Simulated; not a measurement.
## NbTe2: the effect of target pressure

NbTe2:

```xyz
3
Lattice="3.7205 0.0000 0.0000 -1.8602 3.2220 0.0000 0.0000 0.0000 7.1483" Properties=species:S:1:pos:R:3 pbc="T T T"
Te    0.0000    2.1480    1.8183
Te    1.8602    1.0740    5.3300
Nb    0.0000    0.0000    0.0000
```

Measurements of this composition are mostly on another form, of space group No. 12.

Alike in all runs:

| Quantity | Value |
| --- | --- |
| Program | unnamed code |
| Task | relaxation of cell and atoms |
| Functional | r2SCAN |
| Potentials or basis | built-in PAW |
| Cutoff | 500 eV (not typed: the program's choice for these potentials) |
| k mesh | 8 × 8 × 4 |
| Occupations | fermi-dirac, width 0.05 eV |
| Spin | no spin polarisation |

Each run relaxes the cell or the atoms first.

```tsv
target pressure	relaxed volume (Å³/atom)
0 GPa	28.19
2 GPa	26.48
5 GPa	24.98
10 GPa	23.32
20 GPa	?
30 GPa	20.03
```

Q: What does the run with target pressure 20 GPa give?

A: Relaxed volume 21.34 Å³/atom.

Worked out: In Murnaghan's law V^(-B') rises as a straight line in P. The other rows fit best with B' = 5.5, V0 = 28.11 Å³/atom and B0 = 30 GPa, which gives 21.27 Å³/atom at 20 GPa, against the run's 21.34.

Caveats: the plane-wave basis is chosen anew once the cell has moved, so the energies of steps on either side of that aren't comparable; the PAW data sets come from PBE, with cores solved anew for the run's functional, which leaves a small shift of forces and pressure; the volume moved by over 15 % (some runs).

Runs at the PBE level aren't shown here.

Cost: 6 timed runs behind this (r2SCAN cell relaxation; inputs of 3 atoms) took 22 to 33 s of wall time each (median 29 s), on 2 threads of Intel Xeon 6975P-C (Granite Rapids). Launch command: `dft run input.yaml --threads 2 --pin off --max-ram 5632MiB --backend cpu --events-out ev --progress --plain --runs-dir out`. The hosts were shared, and the program was a development build.
